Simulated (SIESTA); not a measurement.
This SIESTA 5.4.2 run on ZrO2 needs a look.

The input ZrO2.fdf:

```
SystemName                      Baddeleyite
SystemLabel                     ZrO2
NumberOfSpecies                 2
NumberOfAtoms                   12
%block ChemicalSpeciesLabel
  1  40 Zr
  2   8 O
%endblock ChemicalSpeciesLabel

UseStructFile                   true

%block kgrid.MonkhorstPack
    4   0   0  0.0
    0   4   0  0.0
    0   0   4  0.0
%endblock kgrid.MonkhorstPack
XC.Functional                   GGA
XC.Authors                      PBE
PAO.BasisSize                   DZP
PAO.EnergyShift                 0.003 Ry
Mesh.Cutoff                     800 Ry
OccupationFunction              FD
ElectronicTemperature           0.05 eV
MaxSCFIterations                50
SCF.MustConverge                false
SCF.Mixer.Method                Pulay
SCF.Mixer.Weight                0.25
SCF.Mixer.History               8
SCF.DM.Tolerance                5.0e-05
SCF.H.Tolerance                 1.0e-03 eV
WriteForces                     true
Charge.Mulliken                 end
%block PAO.Basis
  Zr 5
  n=4 0 2
    3.497 0.000
  n=5 0 2
    9.041 0.000
  n=4 1 2
    4.057 0.000
  n=5 1 1
    9.041
  n=4 2 2
    7.356 0.000
%endblock PAO.Basis
```

ZrO2.STRUCT_IN

```
   5.2600000000     0.0000000000     0.0000000000
   0.0000000000     5.0680000000     0.0000000000
   0.0000000000     0.0000000000     5.0770000000
12
1  40    0.5300000000     0.7330000000     0.2500000000
1  40    0.4700000000     0.2670000000     0.7500000000
1  40    0.0300000000     0.2670000000     0.2500000000
1  40    0.9700000000     0.7330000000     0.7500000000
2   8    0.7290000000     0.4630000000     0.5000000000
2   8    0.2710000000     0.5370000000     0.0000000000
2   8    0.2290000000     0.5370000000     0.5000000000
2   8    0.7710000000     0.4630000000     0.0000000000
2   8    0.8610000000     0.9320000000     0.3940000000
2   8    0.1390000000     0.0680000000     0.8940000000
2   8    0.3610000000     0.0680000000     0.3940000000
2   8    0.6390000000     0.9320000000     0.8940000000
```

Potentials or basis: PseudoDojo 0.4 standard (PBE files), DZP (energy shift 0.003 Ry; two zetas on semicore shells).

The run is started by

```console
$ siesta < ZrO2.fdf > ZrO2.out 2>&1
```

ZrO2.out:

```text
Version         : 5.4.2

                           ***********************
                           *  WELCOME TO SIESTA  *
                           ***********************

 NOTE: Siesta V5 introduces some new defaults for basis-set generation
 NOTE: which might lead to slightly different numerical results.
 NOTE: Please see the manual for full details and compatibility measures.

reinit: Reading from standard input
reinit: Dumping input in INPUT_TMP.63702
************************** Dump of input data file ****************************
SystemName                      Baddeleyite
SystemLabel                     ZrO2
NumberOfSpecies                 2
NumberOfAtoms                   12
%block ChemicalSpeciesLabel
  1  40 Zr
  2   8 O
%endblock ChemicalSpeciesLabel
UseStructFile                   true
%block kgrid.MonkhorstPack
    4   0   0  0.0
    0   4   0  0.0
    0   0   4  0.0
%endblock kgrid.MonkhorstPack
XC.Functional                   GGA
XC.Authors                      PBE
PAO.BasisSize                   DZP
PAO.EnergyShift                 0.003 Ry
Mesh.Cutoff                     800 Ry
OccupationFunction              FD
ElectronicTemperature           0.05 eV
MaxSCFIterations                50
SCF.MustConverge                false
SCF.Mixer.Method                Pulay
SCF.Mixer.Weight                0.25
SCF.Mixer.History               8
SCF.DM.Tolerance                5.0e-05
SCF.H.Tolerance                 1.0e-03 eV
WriteForces                     true
Charge.Mulliken                 end
%block PAO.Basis
  Zr 5
  n=4 0 2
    3.497 0.000
  n=5 0 2
    9.041 0.000
  n=4 1 2
    4.057 0.000
  n=5 1 1
    9.041
  n=4 2 2
    7.356 0.000
%endblock PAO.Basis
************************** End of input data file *****************************

reinit: -----------------------------------------------------------------------
reinit: System Name: Baddeleyite
reinit: -----------------------------------------------------------------------
reinit: System Label: ZrO2
reinit: -----------------------------------------------------------------------

initatom: Reading input for the pseudopotentials and atomic orbitals ----------
Species number:   1 Atomic number:   40 Label: Zr
Species number:   2 Atomic number:    8 Label: O

Ground state valence configuration (from tables):   5s02  5p00  4d02  4f00
Ground state valence configuration (from tables):   2s02  2p04  3d00  4f00

---- Processing specs for species: Zr
Reading pseudopotential information in PSML from:
  Zr.psml
PSML file version: 1.1
Using libxc ids:  101 130
GGA--PBE XC_GGA_X_PBE--XC_GGA_C_PBE pb
Semicore shell(s) with  8 electrons included in the valence for Zr

---- Processing specs for species: O
pseudo_read: ERROR: Pseudopotential file not found: O.{vps,psf,psml}

Stopping Program from Node:    0

Stopping Program from Node:    0
```

Task: How did it end, and where is the flaw?

Result: The program refused the input. The input holds a flaw that was put in on purpose: pseudopotential file missing.

Time and hardware: the PBE single point behind this (12 atoms in its input) lasted 0.73 s of wall time on one thread of Intel Xeon Platinum 8488C (Sapphire Rapids). The host was shared with other jobs, which can slow a run.
